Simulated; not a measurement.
# HfO2 (Fm-3m): notebook

The runs below take HfO2 through electron localisation function, electrostatic potential, with PBE.

Everything below comes from runs of the program. Logs are shortened: lines on timing, memory, paths and dates and some standing lists are left out, and cuts for length are marked.

## Step 1: The crystal as given

Symmetry: Fm-3m, No. 225, cubic system. The conventional cell has a = 5.115 Å, b = 5.115 Å, c = 5.115 Å, α = 90.00°, β = 90.00°, γ = 90.00°. Hf (site symmetry m-3m) is surrounded by 8 O at 2.21 Å. Around O (site symmetry -43m) lie 4 Hf at 2.21 Å.

Measurements of this composition are mostly on another form, of space group No. 14.

## Step 2: Electron localisation function, PBE, spin-orbit coupling, no magnetisation (volume scaled by 0.88)

File input.yaml:

```yaml
crystal:
  lattice: { a: 4.90162251, b: 4.90162251, c: 4.90162251, alpha: 90.0, beta: 90.0, gamma: 90.0 }
  space_group: 225
  reduce_to_primitive: true
  atoms:
    - { symbol: Hf, wyckoff: "4a", position: [0.0, 0.0, 0.0] }
    - { symbol: O, wyckoff: "8c", position: [0.25, 0.25, 0.75] }
hamiltonian:
  xc: pbe
  pseudopotentials: { kind: paw_fr }
magnetization:
  noncollinear: true
  spin_orbit: true
kpoints:
  mp_grid: { grid: [9, 9, 9] }
scf:
  occupations: { method: fixed }
output:
  forces: true
  stress: true
  eigenvalues: true
  write_density: true
  write_potential: true
  elf: true
  volumetric_format: npy
```

Potentials or basis: built-in PAW.

Command:

```console
$ dft run input.yaml --threads 2 --pin off --max-ram 5120MiB --backend cpu --events-out ev --progress --plain --runs-dir out
```

Log:

```text
Warning: RAYON_NUM_THREADS=2 ignored (pool sized by the plan → 2); use --threads N
crystal.space_group: 225 is read as Fm-3m: the typed cell holds Hf4O8 (Hf 4a, O 8c). Least distances (Å): Hf–Hf 3.466, Hf–O 2.122, O–O 2.451
crystal.space_group generates its sites in this order, which a site index counts, at these fractional coordinates of the primitive cell where crystal.reduce_to_primitive is true, and else of the cell that is read (crystal.supercell repeats the list replica by replica, and crystal.defects acts on that): 0: Hf [0.000000, 0.000000, 0.000000]; 1: O [0.750000, 0.750000, 0.750000]; 2: O [0.250000, 0.250000, 0.250000];
Engine: dft, x86_64-unknown-linux-gnu
Pseudopotentials: kind: paw_fr
Pseudopotential: Hf, paw_fr, valence charge 26, recommended cutoff 420 eV (normal), Hf.paw#standard-fr
Pseudopotential: O, paw_fr, valence charge 6, recommended cutoff 420 eV (normal), O.paw#standard-fr
Functional definition: PBE
  parameter kappa = 0.804
  parameter beta = 0.06672455060314922
  exchange = pbe_x(kappa = kappa, mu = beta*pi^2/3)
  correlation = pbe_c(beta = beta)
non-collinear run that drives no moment, with spin-orbit: no starting moment large enough to seed its density (crystal.atoms[].spin), no starting occupations that ask for one, no magnetisation constraint and no magnetic field, so the semilocal B_xc is pinned to zero
Crystal: 3 atoms, lattice volume = 29.441 Å³
Basis set: ecut = 420 eV, 561 PW (Γ), exchange–correlation on 48×48×48 points (8 copies of the dense FFT grid, shifted against one another)
Bands: 46, of which v1, the nominal top of the filled ones, is band 38 counted from 1 (37 counted from 0)
Symmetry: 48 space group operations + 48 with time reversal
Magnetic group: BNS 225.117 (UNI 1619), of the structure as read, at distance tolerance 3.1e-5 Å
k-points: 35 of 729
Projection manifold: j_resolved (fully-relativistic pseudo-atomic orbitals)
Non-local potential: Hf, projectors of the file, l = 0: 3, l = 1: 4, l = 2: 4, l = 3: 6
Non-local potential: O, projectors of the file, l = 0: 2, l = 1: 4, l = 2: 2
PAW form: soft (Blöchl's): semilocal exchange-correlation on the pseudo side does not see the compensation charge
PAW one-centre angular grid: Hf, 590 points (default); XC on 64 Gauss nodes
PAW one-centre angular grid: O, 110 points (default); XC on 64 Gauss nodes
Initial density: superposition of atomic densities (chi_scale 0.1, normalization cell, long waves kept (reshape's long-wave potential 0.00 eV rms))
Initial wavefunctions: pseudopotential atomic-orbital guess
Functional: x = pbe(κ = 0.804, μ = 0.2195149727645171), c = pbe(β = 0.06672455060314922)
SCF iter   1: F=—  HF=-16880.150358 eV  |F-HF|=—  |Δ(HF+E_count)|=         —  Δρ=8.27e-2  dr2=1.64e0  dr2_m=0.00e0 (ungated)  ethr=3.10e-3  |M|=0.00e0 ∫|m|=0.00e0 μB  |m|>n=0.0e0 m-floor=0.0e0 τ_xc=0.0e0  β_m=0.30  ⟨swp⟩=4.2  Hψ=2930  notcnv=0  defer=138
preconditioner: auto → none  [insulator: Δε(μ)=3.619 eV  Ē_g=19.601 eV  n_scr=14 (ndim 8)  ℏωp=41.1 eV  f_vac=0.000  ε∞_Penn≈5.4]
SCF iter   2: F=—  HF=-16879.725365 eV  |F-HF|=—  |Δ(HF+E_count)|=   4.25e-1  Δρ=4.89e-2  dr2=5.02e-1  dr2_m=0.00e0 (ungated)  ethr=3.10e-3  |M|=0.00e0 ∫|m|=0.00e0 μB  |m|>n=0.0e0 m-floor=0.0e0 τ_xc=0.0e0  β_m=0.45  ⟨swp⟩=2.5  Hψ=1586  notcnv=0  defer=140
SCF iter   3: F=—  HF=-16879.641295 eV  |F-HF|=—  |Δ(HF+E_count)|=   8.41e-2  Δρ=2.07e-2  dr2=5.81e-2  dr2_m=0.00e0 (ungated)  ethr=1.32e-3  |M|=0.00e0 ∫|m|=0.00e0 μB  |m|>n=0.0e0 m-floor=0.0e0 τ_xc=0.0e0  β_m=0.44  ⟨swp⟩=2.0  Hψ=1378  notcnv=0  defer=140
SCF iter   4: F=—  HF=-16879.642739 eV  |F-HF|=—  |Δ(HF+E_count)|=   1.44e-3  Δρ=6.41e-3  dr2=5.64e-3  dr2_m=0.00e0 (ungated)  ethr=1.53e-4  |M|=0.00e0 ∫|m|=0.00e0 μB  |m|>n=0.0e0 m-floor=0.0e0 τ_xc=0.0e0  β_m=0.55  ⟨swp⟩=2.1  Hψ=1478  notcnv=0  defer=140
SCF iter   5: F=—  HF=-16879.645913 eV  |F-HF|=—  |Δ(HF+E_count)|=   3.17e-3  Δρ=2.63e-3  dr2=7.32e-4  dr2_m=0.00e0 (ungated)  ethr=1.48e-5  |M|=0.00e0 ∫|m|=0.00e0 μB  |m|>n=0.0e0 m-floor=0.0e0 τ_xc=0.0e0  β_m=0.60  ⟨swp⟩=2.0  Hψ=1302  notcnv=0  defer=140
SCF iter   6: F=—  HF=-16879.646084 eV  |F-HF|=—  |Δ(HF+E_count)|=   1.72e-4  Δρ=1.54e-4  dr2=2.20e-6  dr2_m=0.00e0 (ungated)  ethr=1.93e-6  |M|=0.00e0 ∫|m|=0.00e0 μB  |m|>n=0.0e0 m-floor=0.0e0 τ_xc=0.0e0  β_m=0.67  ⟨swp⟩=2.6  Hψ=1411  notcnv=0  defer=140
SCF iter   7: F=—  HF=-16879.646083 eV  |F-HF|=—  |Δ(HF+E_count)|=   1.13e-6  Δρ=3.84e-5  dr2=1.33e-7  dr2_m=0.00e0 (ungated)  ethr=5.80e-9  |M|=0.00e0 ∫|m|=0.00e0 μB  |m|>n=0.0e0 m-floor=0.0e0 τ_xc=0.0e0  β_m=0.75  ⟨swp⟩=2.1  Hψ=1463  notcnv=0  defer=132
SCF iter   8: F=-16879.646083 eV  HF=-16879.646083 eV  |F-HF|=1.99e-9  |Δ(HF+E_count)|=   1.32e-7  Δρ=3.21e-6  dr2=1.13e-9  dr2_m=0.00e0 (ungated)  ethr=2.63e-10  |M|=0.00e0 ∫|m|=0.00e0 μB  |m|>n=0.0e0 m-floor=0.0e0 τ_xc=0.0e0  ⟨swp⟩=14.4  Hψ=5954  notcnv=0
SCF 1 converged in 8 iterations: F = -16879.646083 eV  dr2 = 1.13e-9
SCF converged after 8 iterations
Magnetization: |M| = 0.0000 μB,  M = (+0.0000, +0.0000, +0.0000) μB
Absolute magnetization: 0.0000 μB (∫|m|)
  site 0: m = (+0.0000, +0.0000, +0.0000) μB, |m| = 0.0000 μB  (R = 0.88 Å)
  site 1: m = (+0.0000, +0.0000, +0.0000) μB, |m| = 0.0000 μB  (R = 0.88 Å)
  site 2: m = (+0.0000, +0.0000, +0.0000) μB, |m| = 0.0000 μB  (R = 0.88 Å)
Free energy (F): -16879.646083 eV
Harris-Foulkes:  -16879.646083 eV  (|F-HF|=1.99e-9)
Internal energy: -16879.646083 eV  (E = F + TS)
E sigma→0 (E₀):  -16879.646083 eV
Fermi energy:    18.174948 eV
--- Per-component energies (eV) ---
  E_band       = 141.249681
  E_kinetic    = 782.919725
  E_local      = -5440.297789  (includes V_loc(G=0)·N_el)
  E_nonlocal   = -1147.142255
  E_hartree    = 2526.571588
  E_xc         = -450.407057
  E_vxc        = -458.763618  (∫ρ·V_xc dr)
  E_paw        = -7263.575817  (= ΣΔE_a)
  E_vpaw       = 1351.384678  (= ΣTr[D̂ρ^β])
  E_aug_tail   = 0.004958  (compensation charges beyond the density's cutoff)
  E_ewald      = -5887.719435
  E_smearing   = -0.000000  (= −TS)
  E_closure    = 0.000000  (closes the sum)
  Σ components = -16879.646083   (vs F -16879.646083, Δ=0.00e0)
--- Forces (eV/Å), atoms counted from 1 ---
  atom   1  Hf    -0.00000000    -0.00000000     0.00000000
  atom   2  O      0.00000000    -0.00000000    -0.00000000
  atom   3  O     -0.00000000     0.00000000     0.00000000
  max |Σ_I F_I| component: 5.78e-18 eV/Å
--- Stress (GPa, compression-positive) ---
       36.696312       0.000000       0.000000
        0.000000      36.696312       0.000000
        0.000000       0.000000      36.696312
  P = ⅓ Tr σ = 36.6963 GPa (366.963 kbar)
--- Band table (eV; the first three rows and the last of 35) ---
  k-point 0: bands = ["-42.2320", "-42.2320", "-16.5212", "-16.5212", "-8.7665", "-8.7665", "-8.7665", "-8.7665", "-1.2200", "-1.2200", "2.1008", "2.1008", "7.0150", "7.0150", "7.0150", "7.0150", "7.1820", "7.1820", "8.7029", "8.7029", "8.7750", "8.7750", "8.7750", "8.7750", "8.9660", "8.9660", "12.1382", "12.1382", "12.1382", "12.1382", "12.1820", "12.1820", "17.4488", "17.4488", "17.6150", "17.6150", "17.6150", "17.6150", "22.3200", "22.3200", "22.3200", "22.3200", "24.8039", "24.8039", "29.8564", "29.8564"]
  k-point 1: bands = ["-42.2291", "-42.2291", "-16.5381", "-16.5381", "-8.8594", "-8.8594", "-8.7785", "-8.7785", "-0.9964", "-0.9964", "1.9559", "1.9559", "7.0144", "7.0144", "7.0176", "7.0176", "7.1577", "7.1577", "8.7076", "8.7076", "8.7711", "8.7711", "8.7728", "8.7728", "8.9209", "8.9209", "12.2831", "12.2831", "12.3046", "12.3046", "12.5908", "12.5908", "17.1295", "17.1295", "17.2855", "17.2855", "17.3460", "17.3460", "22.5921", "22.5921", "22.6267", "22.6267", "25.2863", "25.2863", "29.1917", "29.1917"]
  k-point 2: bands = ["-42.2216", "-42.2216", "-16.5811", "-16.5811", "-9.0765", "-9.0765", "-8.8088", "-8.8088", "-0.4657", "-0.4657", "1.6606", "1.6606", "7.0133", "7.0133", "7.0255", "7.0255", "7.1104", "7.1104", "8.7209", "8.7209", "8.7643", "8.7643", "8.7676", "8.7676", "8.8494", "8.8494", "12.6431", "12.6431", "12.6627", "12.6627", "13.6027", "13.6027", "16.3529", "16.3529", "16.7133", "16.7133", "16.8416", "16.8416", "23.0425", "23.0425", "23.1663", "23.1663", "25.8960", "25.8960", "28.4916", "28.4916"]
  k-point 34: bands = ["-42.1988", "-42.1988", "-16.7057", "-16.7057", "-9.4317", "-9.4317", "-9.1441", "-9.1441", "0.9672", "0.9672", "1.3252", "1.3252", "7.0193", "7.0193", "7.0342", "7.0342", "7.0454", "7.0454", "8.7286", "8.7286", "8.7569", "8.7569", "8.7665", "8.7665", "8.7868", "8.7868", "12.3414", "12.3414", "12.8363", "12.8363", "15.0929", "15.0929", "15.5823", "15.5823", "16.7112", "16.7112", "17.8335", "17.8335", "23.3117", "23.3117", "23.8378", "23.8378", "26.2296", "26.2296", "26.4358", "26.4358"]
```

Run time: 6.9 s. Hardware: 2 threads of Intel Xeon Platinum 8488C (Sapphire Rapids), shared host; peak memory 0.52 GiB.

What came out:

| Quantity | Value |
| --- | --- |
| Free energy | -16879.6461 eV |
| Pressure | 36.7 GPa |
| Band gap on the k mesh | 4.15 eV, indirect (least direct gap 4.28 eV) |

Levels at points of the mesh, in eV from the valence-band top:
```tsv
k point	band 36	band 37	band 38	band 39	band 40	band 41
(0.00, 0.00, 0.00)	-0.56	-0.56	-0.56	4.15	4.15	4.15
```

Caveat: odd divisions of the mesh miss points on the zone boundary, where band edges often lie, so the gap on the mesh can be too wide; the pressure holds a Pulay correction of +1.0 GPa for the finite cutoff.

## Step 3: Electrostatic potential, PBE, collinear spin, random start

File input.yaml:

```yaml
crystal:
  lattice:
    - [0.0, 2.5575, 2.5575]
    - [2.5575, 0.0, 2.5575]
    - [2.5575, 2.5575, 0.0]
  atoms:
    - { symbol: Hf, position: [0.0, 0.0, 0.0], spin: -0.17 }
    - { symbol: O, position: [0.75, 0.75, 0.75] }
    - { symbol: O, position: [0.25, 0.25, 0.25] }
hamiltonian:
  xc: pbe
  pseudopotentials: { kind: paw }
magnetization:
  spin_polarized: true
kpoints:
  mp_grid: { grid: [9, 9, 9] }
scf:
  occupations: { method: fermi_dirac, width: 0.05 }
output:
  forces: true
  stress: true
  eigenvalues: true
  write_density: true
  write_potential: true
  elf: true
  volumetric_format: npy
```

Potentials or basis: built-in PAW.

Command:

```console
$ dft run input.yaml --threads 2 --pin off --max-ram 5120MiB --backend cpu --events-out ev --progress --plain --runs-dir out
```

It took 2.5 s on 2 threads of Intel Xeon Platinum 8488C (Sapphire Rapids), shared host; peak memory 0.4 GiB.

Results (log left out):

| Property | Result |
| --- | --- |
| Free energy | -16861.4075 eV |
| Pressure | -2.5 GPa |
| Band gap on the k mesh | 3.83 eV, indirect (least direct gap 3.94 eV) |
| Net moment | 0.00 μB per cell |
| Absolute moment | 0.00 μB per cell |

Levels at points of the mesh, in eV from the valence-band top:
Spin up:
```csv
k point,band 17,band 18,band 19,band 20,band 21,band 22
"(0.00, 0.00, 0.00)",-0.56,-0.56,-0.56,3.87,3.87,5.63
```
Spin down:
| k point | band 16 | band 17 | band 18 | band 19 | band 20 | band 21 | band 22 | band 23 |
| --- | --- | --- | --- | --- | --- | --- | --- | --- |
| (0.00, 0.00, 0.00) | -5.18 | -0.56 | -0.56 | -0.56 | 3.87 | 3.87 | 5.63 | 10.16 |

Caveat: odd divisions of the mesh miss points on the zone boundary, where band edges often lie, so the gap on the mesh can be too wide; the pressure holds a Pulay correction of +0.9 GPa for the finite cutoff; spin-orbit coupling is left out, which moves the levels of the heavy elements; the starting moments weren't kept. A k mesh can miss the band edges.

## Step 4: Electron localisation function, PBE, spin-orbit coupling, no magnetisation (volume scaled by 0.88)

File input.yaml:

```yaml
crystal:
  lattice:
    - [0.0, 2.4508112569, 2.4508112569]
    - [2.4508112569, 0.0, 2.4508112569]
    - [2.4508112569, 2.4508112569, 0.0]
  atoms:
    - { symbol: Hf, position: [0.0, 0.0, 0.0] }
    - { symbol: O, position: [0.75, 0.75, 0.75] }
    - { symbol: O, position: [0.25, 0.25, 0.25] }
hamiltonian:
  xc: pbe
  pseudopotentials: { kind: paw_fr }
magnetization:
  noncollinear: true
  spin_orbit: true
kpoints:
  mp_grid: { grid: [9, 9, 9] }
scf:
  occupations: { method: fixed }
output:
  forces: true
  stress: true
  eigenvalues: true
  write_density: true
  write_potential: true
  elf: true
  volumetric_format: npy
```

Command:

```console
$ dft run input.yaml --threads 2 --pin off --max-ram 5120MiB --backend cpu --events-out ev --progress --plain --runs-dir out
```

Run time: 6.6 s. Hardware: 2 threads of Intel Xeon Platinum 8488C (Sapphire Rapids), shared host; peak memory 0.53 GiB.

The run converged. Its results:

```yaml
Free_energy: -16879.6461 eV
Pressure: 36.7 GPa
Band_gap_on_the_k_mesh: 4.15 eV, indirect (least direct gap 4.28 eV)
```

Levels at points of the mesh, in eV from the valence-band top:
```tsv
k point	band 34	band 35	band 36	band 37	band 38	band 39	band 40	band 41	band 42	band 43
(0.00, 0.00, 0.00)	-0.73	-0.56	-0.56	-0.56	-0.56	4.15	4.15	4.15	4.15	6.63
```

Caveat: odd divisions of the mesh miss points on the zone boundary, where band edges often lie, so the gap on the mesh can be too wide; the pressure holds a Pulay correction of +1.0 GPa for the finite cutoff. A k mesh can miss the band edges.
